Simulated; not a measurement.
## Notes on a calculation: LaC₂ (CaC2-type structure)

**What was measured.** A cell as deposited of tetragonal LaC2 (space group I4/mmm), temperature not stated, from the Crystallography Open Database (1958), has a, c = 3.934, 6.572 Å and 16.95 Å³/atom.

Method: PBE, scalar-relativistic; no spin polarisation; PAW, 420 eV, 12×12×12 k-mesh, Gaussian smearing of 0.05 eV; PAW files: the program's generated set soft_2.

The start was a prototype's sites filled with these elements; the Crystallography Open Database holds the compound in this structure.

The start, 1 % over the database's volume:

```xyz
3
Lattice="-1.9857 1.9857 3.2567 1.9857 -1.9857 3.2567 1.9857 1.9857 -3.2567" Properties=species:S:1:pos:R:3 pbc="T T T"
La    0.0000    0.0000    0.0000
C     0.0000    0.0000    2.6445
C     0.0000    0.0000    3.8690
```

The runs in order:

```csv
run,level,k-mesh,kind,V (Å³/atom),P (GPa),E − E(final) (meV/atom),gap on the mesh (eV)
1,PBE,12×12×12,cell and atoms relaxed,17.11,0.0,0.0,metal
```

Cell and atoms are those of this level's equilibrium.

The final structure (symmetry read at 0.01 Å). Symmetry: I4/mmm, No. 139, tetragonal system. The conventional cell has a = 3.953 Å, b = 3.953 Å, c = 6.571 Å, α = 90.00°, β = 90.00°, γ = 90.00°. La (site symmetry 4/mmm) is surrounded by 10 C at 2.64 to 2.87 Å. C (site symmetry 4mm) has 1 C at 1.30 Å as nearest neighbours. (Neighbours are counted to 15 % beyond the shortest distance.)

- At the final geometry the gap, band path included, is zero (metallic).
- The equation of state gives B0 = 88 GPa and B0′ = 4.7.
- Against the elements' standard states, run alike and uncorrected, the formation energy is -0.16 eV/atom.
- The runs in the table took roughly 0.9 core-minutes.

**Why it comes out so.**

The calculation's cell holds 19 valence electrons, an odd number. Without magnetic order each band takes two, so one stays part-filled and the crystal must be a metal. (Only strong correlation, outside this picture, could make a Mott insulator of it.)

**Comparison.** The computed cell (3.953, 6.571 Å, 17.11 Å³/atom) differs from the database's by +0.9 % in volume, about +0.3 % in length. PBE usually overestimates volumes by a few per cent. The static lattice also lacks zero-point motion and thermal expansion, roughly 0.8 to 2.1 % in volume at 300 K (room temperature assumed) by Grüneisen's rule, γ·3k_BT/(B0·V0) with γ of 1 to 2.5, so its own overestimate is larger than the figure.

Scalar-relativistic only: spin–orbit splittings of the heavy atoms' levels are missing. Spin polarisation wasn't tried.

Hardware used for the timed run behind this: 2 threads of Intel Xeon Platinum 8175M (Skylake/Cascade Lake). The host was shared, and the program was a development build.
